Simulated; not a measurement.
**How far is PAW off for YTl?**

```
Y Tl
1.0
     3.75100    0.00000    0.00000
     0.00000    3.75100    0.00000
     0.00000    0.00000    3.75100
Y Tl
1 1
Direct
  0.50000 0.50000 0.50000
  0.02262 0.02262 0.00000
```

Atom numbers follow the list: Y1, Tl2.

The geometry is COD entry 1527195, unchecked; take it as a test cell. The listed cell was then made from it by scaling, straining or moving an atom.

Spin–orbit coupling is left out, though it moves levels of the heavy atoms by tenths of an eV or more.

All numbers are computed: DFT, PBE, PAW with the program's default frozen-core files, scalar-relativistic; DFT, PBE, all-electron PAW with datasets made for the crystal, scalar-relativistic; DFT, PBE, all-electron LAPW, scalar-relativistic.

For PAW: a Γ-centred 11×11×11 k mesh, Fermi–Dirac smearing of 0.05 eV, cutoff 420 eV, no spin polarisation. The crystal-made all-electron datasets (AE datasets) take a cutoff of 240 eV at this cell. LAPW targets a basis error of 1 meV/atom. The runs share mesh, smearing and spin set-up. Plane-wave (PAW) pressures include the program's estimate of the Pulay term.

Stress and pressure are positive in compression.

The change that made this cell: atom 2 (Tl) moved by (0.0849, 0.0849, 0.0000) Å.

```tsv
quantity	PAW	AE datasets	LAPW
pressure (GPa)	2.54	2.55	2.55
stress xx (GPa)	2.51	2.52	2.52
stress zz (GPa)	2.60	2.61	2.61
stress xy (GPa)	0.22	0.22	0.22
force on Y1, x (eV/Å)	0.215	0.215	0.215
force on Tl2, y (eV/Å)	-0.215	-0.215	-0.215
```

Cost: 3 timed runs behind this (inputs of 2 atoms) took 14 s to 1.7 min of wall time each, on one thread (processor not recorded). The program was a development build.
